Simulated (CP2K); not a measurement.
# NbRu (Pm-3m) in CP2K: a series of runs

Aim: see how the results for NbRu move with the level of theory and the settings. Levels: PBEsol, LDA. Tasks: band structure.

All numbers are computed with CP2K 2026.2; they aren't measurements. Logs are shortened: lines on timing, memory, paths and dates and some standing lists are left out, and cuts for length are marked.

## Step 1: The crystal as given

The structure is cubic, space group Pm-3m (No. 221). Conventional cell: a = 3.184 Å, b = 3.184 Å, c = 3.184 Å, α = 90.00°, β = 90.00°, γ = 90.00°. Ru (site symmetry m-3m) has 8 Nb at 2.76 Å as nearest neighbours. Nb (site symmetry m-3m) has 8 Ru at 2.76 Å as nearest neighbours.

## Step 2: Band structure, PBEsol

Input file nbru_bands.inp:

```
&GLOBAL
  PROJECT nbru_bands
  RUN_TYPE ENERGY_FORCE
  PRINT_LEVEL LOW
&END GLOBAL
&FORCE_EVAL
  METHOD QS
  STRESS_TENSOR ANALYTICAL
  &DFT
    BASIS_SET_FILE_NAME BASIS_MOLOPT_UZH
    POTENTIAL_FILE_NAME POTENTIAL_UZH
    &MGRID
      CUTOFF 450
      REL_CUTOFF 60
      NGRIDS 5
    &END MGRID
    &QS
      METHOD GPW
      EPS_DEFAULT 1.0E-9
    &END QS
    &KPOINTS
      SCHEME MONKHORST-PACK 8 8 8
      GAMMA_CENTERED T
      SYMMETRY T
      SYMMETRY_BACKEND SPGLIB
    &END KPOINTS
    &SCF
      SCF_GUESS ATOMIC
      EPS_SCF 1.0E-6
      MAX_SCF 100
      ADDED_MOS 16
      CHOLESKY OFF
      EPS_EIGVAL 1.0E-7
      &DIAGONALIZATION ON
        ALGORITHM STANDARD
      &END DIAGONALIZATION
      &MIXING ON
        METHOD BROYDEN_MIXING
        ALPHA 0.4
        BETA 1.5
        NBUFFER 8
      &END MIXING
      &SMEAR ON
        METHOD FERMI_DIRAC
        ELECTRONIC_TEMPERATURE [K] 116.045
      &END SMEAR
    &END SCF
    &XC
      &XC_FUNCTIONAL
        &GGA_X_PBE_SOL
        &END GGA_X_PBE_SOL
        &GGA_C_PBE_SOL
        &END GGA_C_PBE_SOL
      &END XC_FUNCTIONAL
    &END XC
    &PRINT
      &KPOINTS ON
      &END KPOINTS
      &MULLIKEN ON
      &END MULLIKEN
      &MO ON
        ENERGIES T
        OCCUPATION_NUMBERS T
        &EACH
          QS_SCF 0
        &END EACH
        ADD_LAST NUMERIC
      &END MO
      &BAND_STRUCTURE
        FILE_NAME bands.bs
        ADDED_MOS 2
        &KPOINT_SET
          UNITS B_VECTOR
          NPOINTS 8
          SPECIAL_POINT GAMMA 0.00000000 0.00000000 0.00000000
          SPECIAL_POINT X 0.00000000 0.50000000 0.00000000
          SPECIAL_POINT M 0.50000000 0.50000000 0.00000000
          SPECIAL_POINT GAMMA 0.00000000 0.00000000 0.00000000
          SPECIAL_POINT R 0.50000000 0.50000000 0.50000000
          SPECIAL_POINT X 0.00000000 0.50000000 0.00000000
        &END KPOINT_SET
        &KPOINT_SET
          UNITS B_VECTOR
          NPOINTS 8
          SPECIAL_POINT M 0.50000000 0.50000000 0.00000000
          SPECIAL_POINT R 0.50000000 0.50000000 0.50000000
        &END KPOINT_SET
      &END BAND_STRUCTURE
    &END PRINT
  &END DFT
  &SUBSYS
    &CELL
      ABC 3.1840000000 3.1840000000 3.1840000000
      ALPHA_BETA_GAMMA 90.0000000000 90.0000000000 90.0000000000
      PERIODIC XYZ
    &END CELL
    &COORD
      Ru  1.5920000000 1.5920000000 1.5920000000
      Nb  0.0000000000 0.0000000000 0.0000000000
    &END COORD
    &KIND Ru
      BASIS_SET TZVP-MOLOPT-PBE-GTH-q16
      POTENTIAL GTH-PBE-q16
    &END KIND
    &KIND Nb
      BASIS_SET TZVP-MOLOPT-PBE-GTH-q13
      POTENTIAL GTH-PBE-q13
    &END KIND
    &PRINT
      &ATOMIC_COORDINATES ON
      &END ATOMIC_COORDINATES
      &CELL ON
      &END CELL
    &END PRINT
  &END SUBSYS
  &PRINT
    &FORCES ON
    &END FORCES
    &STRESS_TENSOR ON
    &END STRESS_TENSOR
  &END PRINT
&END FORCE_EVAL
```

Potentials or basis: POTENTIAL_UZH Ru GTH-PBE-q16, Nb GTH-PBE-q13; TZVP-MOLOPT-PBE-GTH basis.

Launch:

```sh
OMP_NUM_THREADS=1 cp2k.psmp -i nbru_bands.inp -o nbru_bands.out
```

nbru_bands.out:

```text

 CP2K| version string:                                       CP2K version 2026.2
 CP2K| Input file name                                            nbru_bands.inp

 GLOBAL| Force Environment number                                              1
 GLOBAL| Basis set file name                                    BASIS_MOLOPT_UZH
 GLOBAL| Potential file name                                       POTENTIAL_UZH
 GLOBAL| MM Potential file name                                     MM_POTENTIAL
 GLOBAL| Coordinate file name                                      __STD_INPUT__
 GLOBAL| Method name                                                        CP2K
 GLOBAL| Project name                                                 nbru_bands
 GLOBAL| Run type                                                   ENERGY_FORCE
 GLOBAL| FFT library                                                       FFTW3
[... 8 lines left out ...]
 GLOBAL| CPU model name                                                  UNKNOWN

 CELL| Volume [angstrom^3]:                                            32.278934
 CELL| Vector a [angstrom]:       3.184     0.000     0.000   |a| =     3.184000
 CELL| Vector b [angstrom]:       0.000     3.184     0.000   |b| =     3.184000
 CELL| Vector c [angstrom]:       0.000     0.000     3.184   |c| =     3.184000
 CELL| Angle (b,c), alpha [degree]:                                    90.000000
 CELL| Angle (a,c), beta  [degree]:                                    90.000000
 CELL| Angle (a,b), gamma [degree]:                                    90.000000
 CELL| Numerically orthorhombic:                                             YES
 CELL| Periodicity                                                           XYZ

 CELL_REF| Volume [angstrom^3]:                                        32.278934
 CELL_REF| Vector a [angstrom     3.184     0.000     0.000   |a| =     3.184000
 CELL_REF| Vector b [angstrom     0.000     3.184     0.000   |b| =     3.184000
 CELL_REF| Vector c [angstrom     0.000     0.000     3.184   |c| =     3.184000
 CELL_REF| Angle (b,c), alpha [degree]:                                90.000000
 CELL_REF| Angle (a,c), beta  [degree]:                                90.000000
 CELL_REF| Angle (a,b), gamma [degree]:                                90.000000
 CELL_REF| Numerically orthorhombic:                                         YES
 CELL_REF| Periodicity                                                       XYZ

[... 8 lines left out ...]
 TOTAL NUMBERS AND MAXIMUM NUMBERS

  Total number of            - Atomic kinds:                                   2
                             - Atoms:                                          2
                             - Shell sets:                                     2
                             - Shells:                                        22
                             - Primitive Cartesian functions:                 13
                             - Cartesian basis functions:                     82
                             - Spherical basis functions:                     70

  Maximum angular momentum of- Orbital basis functions:                        3
                             - Local part of the GTH pseudopotential:          2
                             - Non-local part of the GTH pseudopotential:      4

 MODULE QUICKSTEP: ATOMIC COORDINATES IN ANGSTROM

   Atom Kind Element         X             Y             Z       Z(eff)     Mass
      1    1 Ru   44      1.592000      1.592000      1.592000  16.0000 101.0700
      2    2 Nb   41      0.000000      0.000000      0.000000  13.0000  92.9064

 SCF PARAMETERS         Density guess:                                    ATOMIC
                        --------------------------------------------------------
                        max_scf:                                             100
[... 7 lines left out ...]
                        --------------------------------------------------------
                        level_shift [a.u.]:                             0.000000
                        added MOs                                        16    0
                        --------------------------------------------------------
                        Mixing method:                            BROYDEN_MIXING
                                                charge density mixing in g-space
                        --------------------------------------------------------
                        Smear method:                                FERMI_DIRAC
                        Electronic temperature [K]:                        116.0
                        Electronic temperature [a.u.]:                  3.67E-04
                        Accuracy threshold:                             1.00E-10
                        --------------------------------------------------------
                        No outer SCF

[... 40 lines left out ...]
     4 Broy./Diag. 0.40E+00    4.0     0.02180204      -150.4911301786  1.15E+00
     5 Broy./Diag. 0.40E+00    4.0     0.01497088      -150.6694775993 -1.78E-01
     6 Broy./Diag. 0.40E+00    4.0     0.00972168      -150.6719278458 -2.45E-03
     7 Broy./Diag. 0.40E+00    4.0     0.00215723      -150.6593061850  1.26E-02
     8 Broy./Diag. 0.40E+00    4.0     0.00104642      -150.6709531371 -1.16E-02
     9 Broy./Diag. 0.40E+00    4.0     0.00009310      -150.6645804826  6.37E-03
    10 Broy./Diag. 0.40E+00    4.0     0.00002886      -150.6648667628 -2.86E-04
    11 Broy./Diag. 0.40E+00    4.0     0.00000399      -150.6647041964  1.63E-04
    12 Broy./Diag. 0.40E+00    4.0     0.00000441      -150.6647314082 -2.72E-05
    13 Broy./Diag. 0.40E+00    4.0     0.00000052      -150.6647555272 -2.41E-05

  *** SCF run converged in    13 steps ***

  Electronic density on regular grids:        -29.0000000064       -0.0000000064
  Core density on regular grids:               28.9999999851       -0.0000000149
  Total charge density on r-space grids:       -0.0000000213
  Total charge density g-space grids:          -0.0000000213

  Overlap energy of the core charge distribution:               0.00000000000002
  Self energy of the core charge distribution:               -274.72557586637828
  Core Hamiltonian energy:                                     63.39187116589551
  Hartree energy:                                              77.37898124716705
  Exchange-correlation energy:                                -16.70995122666088
  Electronic entropic energy:                                  -0.00008084708928
  Fermi energy:                                                 0.60643479776830

  Total energy:                                              -150.66475552717299
  Total energy (extrapolated to T->0):                       -150.66471510362834

 MO| EIGENVALUES AND OCCUPATION NUMBERS FOR K POINT 1
 MO|
 MO|  Index      Eigenvalue [a.u.]        Eigenvalue [eV]             Occupation
 MO|      1              -2.073828             -56.431726               2.000000
 MO|      2              -1.425174             -38.780952               2.000000
 MO|      3              -0.976982             -26.585045               2.000000
 MO|      4              -0.976883             -26.582336               2.000000
 MO|      5              -0.976883             -26.582336               2.000000
 MO|      6              -0.554691             -15.093898               2.000000
[... 507 lines left out ...]
 MO|     30               1.555166              42.318207               0.000000
 MO|     31               1.559742              42.442743               0.000000
 MO| Sum:                                                              28.799269
 MO| E(Fermi):            0.606435 a.u.         16.501930 eV

 [... the levels of further k-points ...]

 !-----------------------------------------------------------------------------!
                     Mulliken Population Analysis

 #  Atom  Element  Kind  Atomic population                           Net charge
       1     Ru       1         16.522391                             -0.522391
       2     Nb       2         12.477609                              0.522391
 # Total charge                             29.000000                  0.000000

 !-----------------------------------------------------------------------------!

 KPOINTS| Band Structure Calculation
 KPOINTS| Number of k-point sets                                               2
 KPOINTS| Number of added MOs/bands                                            2
 KPOINTS| Number of k-points in set    1                                      41
 KPOINTS| In units of b-vector [2pi/Bohr]
 KPOINTS| Special point     1       GAMMA     0.000000     0.000000     0.000000
 KPOINTS| Special point     2           X     0.000000     0.500000     0.000000
 KPOINTS| Special point     3           M     0.500000     0.500000     0.000000
 KPOINTS| Special point     4       GAMMA     0.000000     0.000000     0.000000
 KPOINTS| Special point     5           R     0.500000     0.500000     0.500000
 KPOINTS| Special point     6           X     0.000000     0.500000     0.000000
 KPOINTS| Number of k-points in set    2                                       9
 KPOINTS| In units of b-vector [2pi/Bohr]
 KPOINTS| Special point     1           M     0.500000     0.500000     0.000000
 KPOINTS| Special point     2           R     0.500000     0.500000     0.500000

 ENERGY| Total FORCE_EVAL ( QS ) energy [hartree]           -150.664757930931046

 FORCES| Atomic forces [hartree/bohr]
 FORCES|   Atom     x               y               z               |f|
 FORCES|      1  2.43056183E-10  2.42731216E-10  2.22775681E-10   4.09418802E-10
 FORCES|      2  4.41082715E-09  4.41040501E-09  4.43250114E-09   7.65206736E-09
 FORCES| Sum     4.65388333E-09  4.65313623E-09  4.65527682E-09
 FORCES| Total atomic force                                       8.06113572E-09

 STRESS| Analytical stress tensor [bar]
 STRESS|                        x                   y                   z
 STRESS|      x       -7.45793858097E+04   2.68057604138E-03   2.68424838935E-03
 STRESS|      y        2.68057604138E-03  -7.45793873453E+04   2.68697577077E-03
 STRESS|      z        2.68424838935E-03   2.68697577077E-03  -7.45793285642E+04
 STRESS| 1/3 Trace                                            -7.45793672397E+04
 STRESS| Determinant                                          -4.14816557429E+14

 STRESS| Eigenvectors and eigenvalues of the analytical stress tensor [bar]
 STRESS|                        1                   2                   3
 STRESS| Eigenvalues  -7.45793893707E+04  -7.45793840438E+04  -7.45793283047E+04
 STRESS|      x          -0.597002931321      0.800754059055      0.048789721263
 STRESS|      y           0.802187512353      0.595170173588      0.047619948519
 STRESS|      z          -0.009093680196     -0.067567753984      0.997673244906
```

Wall time 66 s (1 thread of Arm Neoverse V2, shared host); peak memory 0.36 GiB.

Results:

- Free energy: -4099.7966 eV
- Pressure: -7.5 GPa
- Band gap on the k mesh: none (metal or under the smearing width)
- Mulliken charges: Ru -0.52; Nb +0.52 e

Levels at the corners of the path, in eV from the Fermi level:
```
point  band 11  band 12  band 13  band 14  band 15  band 16  band 17  band 18
    Γ    -5.73    -2.29    -2.29    -2.29     0.84     0.84     3.47     3.47
    X    -3.77    -2.38    -2.19    -2.19    -1.29    -0.27    -0.27     0.99
    M    -3.96    -3.96    -0.25     0.09     1.07     1.07     1.36     3.27
    Γ    -5.73    -2.29    -2.29    -2.29     0.84     0.84     3.47     3.47
    R    -3.42    -2.92    -2.92    -2.92    -0.19    -0.19     3.41     3.41
    X    -3.77    -2.38    -2.19    -2.19    -1.29    -0.27    -0.27     0.99
    M    -3.96    -3.96    -0.25     0.09     1.07     1.07     1.36     3.27
    R    -3.42    -2.92    -2.92    -2.92    -0.19    -0.19     3.41     3.41
```

Caveat: Mulliken charges move with the basis; the potentials were made for another functional, which shifts forces and pressure; the basis of atomic orbitals isn't converged, which shifts pressures, moduli and gaps.

## Step 3: Band structure, LDA

Edit nbru_bands.inp of step 2 so:

```diff
@@ -10,3 +10,3 @@
     BASIS_SET_FILE_NAME BASIS_MOLOPT_UZH
-    POTENTIAL_FILE_NAME POTENTIAL_UZH
+    POTENTIAL_FILE_NAME GTH_POTENTIALS
     &MGRID
@@ -14,3 +14,3 @@
       REL_CUTOFF 60
-      NGRIDS 5
+      NGRIDS 4
     &END MGRID
@@ -44,3 +44,3 @@
         METHOD FERMI_DIRAC
-        ELECTRONIC_TEMPERATURE [K] 116.045
+        ELECTRONIC_TEMPERATURE [K] 580.226
       &END SMEAR
@@ -49,6 +49,6 @@
       &XC_FUNCTIONAL
-        &GGA_X_PBE_SOL
-        &END GGA_X_PBE_SOL
-        &GGA_C_PBE_SOL
-        &END GGA_C_PBE_SOL
+        &LDA_X
+        &END LDA_X
+        &LDA_C_PW
+        &END LDA_C_PW
       &END XC_FUNCTIONAL
@@ -73,3 +73,3 @@
           UNITS B_VECTOR
-          NPOINTS 8
+          NPOINTS 10
           SPECIAL_POINT GAMMA 0.00000000 0.00000000 0.00000000
@@ -83,3 +83,3 @@
           UNITS B_VECTOR
-          NPOINTS 8
+          NPOINTS 10
           SPECIAL_POINT M 0.50000000 0.50000000 0.00000000
@@ -102,3 +102,3 @@
       BASIS_SET TZVP-MOLOPT-PBE-GTH-q16
-      POTENTIAL GTH-PBE-q16
+      POTENTIAL GTH-PADE-q16
     &END KIND
@@ -106,3 +106,3 @@
       BASIS_SET TZVP-MOLOPT-PBE-GTH-q13
-      POTENTIAL GTH-PBE-q13
+      POTENTIAL GTH-PADE-q13
     &END KIND
```

Potentials or basis: GTH_POTENTIALS Ru GTH-PADE-q16, Nb GTH-PADE-q13; TZVP-MOLOPT-PBE-GTH basis.

Launch:

```sh
OMP_NUM_THREADS=1 cp2k.psmp -i nbru_bands.inp -o nbru_bands.out
```

Wall time 63 s (1 thread of Arm Neoverse V2, shared host); peak memory 0.36 GiB.

It converged, with:

* Free energy: -4134.0418 eV
* Pressure: -13.3 GPa
* Band gap on the k mesh: none (metal or under the smearing width)
* Mulliken charges: Ru +0.05; Nb -0.05 e

Levels at the corners of the path, in eV from the Fermi level:
| point | band 11 | band 12 | band 13 | band 14 | band 15 | band 16 | band 17 | band 18 | band 19 | band 20 |
| --- | --- | --- | --- | --- | --- | --- | --- | --- | --- | --- |
| Γ | -5.68 | -2.27 | -2.27 | -2.27 | 0.83 | 0.83 | 3.43 | 3.43 | 3.43 | 8.46 |
| X | -3.71 | -2.34 | -2.16 | -2.16 | -1.24 | -0.27 | -0.27 | 0.98 | 1.70 | 4.09 |
| M | -3.92 | -3.92 | -0.24 | 0.08 | 1.03 | 1.03 | 1.34 | 3.20 | 3.81 | 3.81 |
| Γ | -5.68 | -2.27 | -2.27 | -2.27 | 0.83 | 0.83 | 3.43 | 3.43 | 3.43 | 8.46 |
| R | -3.41 | -2.91 | -2.91 | -2.91 | -0.17 | -0.17 | 3.33 | 3.33 | 6.93 | 10.13 |
| X | -3.71 | -2.34 | -2.16 | -2.16 | -1.24 | -0.27 | -0.27 | 0.98 | 1.70 | 4.09 |
| M | -3.92 | -3.92 | -0.24 | 0.08 | 1.03 | 1.03 | 1.34 | 3.20 | 3.81 | 3.81 |
| R | -3.41 | -2.91 | -2.91 | -2.91 | -0.17 | -0.17 | 3.33 | 3.33 | 6.93 | 10.13 |

Caveat: Mulliken charges move with the basis; the basis of atomic orbitals isn't converged, which shifts pressures, moduli and gaps.

## Step 4: For comparison

An earlier run on the cell as given: functional PBEsol; potentials or basis POTENTIAL_UZH Ru GTH-PBE-q16, Nb GTH-PBE-q13; TZVP-MOLOPT-PBE-GTH basis; density cutoff 6123 eV; k mesh 8 × 8 × 8; occupations fermi-dirac, width 0.05 eV; no spin polarisation.

* Pressure: -7.2 GPa
* Band gap on the k mesh: none (metal or under the smearing width)
* Mulliken charges: Ru -0.52; Nb +0.52 e
* Hirshfeld charges: Ru -0.11; Nb +0.11 e

## Step 5: Summary

```tsv
task	level	potentials or basis	smearing	EPS_DEFAULT	NGRIDS	points a segment of the path (NPOINTS)	bands added on the path	gap on the mesh (eV)	pressure (GPa)
band structure	PBEsol	POTENTIAL_UZH Ru GTH-PBE-q16, Nb GTH-PBE-q13; TZVP-MOLOPT-PBE-GTH basis	fermi-dirac 0.01 eV	1.0E-9	5	8	2	none	-7.5
band structure	LDA	GTH_POTENTIALS Ru GTH-PADE-q16, Nb GTH-PADE-q13; TZVP-MOLOPT-PBE-GTH basis	fermi-dirac 0.05 eV	1.0E-9	4	10	2	none	-13.3
single point	PBEsol	POTENTIAL_UZH Ru GTH-PBE-q16, Nb GTH-PBE-q13; TZVP-MOLOPT-PBE-GTH basis	fermi-dirac 0.05 eV	1.0E-10	5	-	-	none	-7.2
```

Alike in all rows: no spin polarisation; cell as given; k mesh 8 × 8 × 8.

Caveats: the basis of atomic orbitals isn't converged, which shifts pressures, moduli and gaps; the potentials were made for another functional, which shifts forces and pressure (some runs).

Absolute energies hang on the potentials; compare differences alone.
